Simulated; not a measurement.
Method: DFT PBE, scalar-relativistic, plane waves, PAW. All cells share a 420 eV cutoff and Γ-centred k meshes spaced at most 0.3 Å⁻¹ (0.19 for metals, 2π included).

All energies are static (0 K, no zero-point motion). Larger cells and other orderings weren't all tried, so the list isn't exhaustive. The k mesh leaves about 4 meV/atom of noise in metals. No run is spin-polarised.

19 distinct structures were compared, and only named types are asked about.

(1) Which is lower for Al, the beta-tungsten (A15) or the bcc structure, and by how much?

(2) Which is lower for Al, the omega or the bcc structure, and by how much?

(3) Which is lower for Al, the hcp or the dhcp structure, and by how much?

Answers

(1) The beta-tungsten (A15) structure, by 15 meV/atom. It takes 16.9 Å³/atom against 16.9.

(2) The bcc structure, by 21 meV/atom. It takes 16.9 Å³/atom against 17.2.

(3) The dhcp structure, by 18 meV/atom. It takes 16.6 Å³/atom against 16.6.

Cost: 1 run of about 0.045 core-minutes, on Intel Xeon Platinum 8488C (Sapphire Rapids) (shared hosts).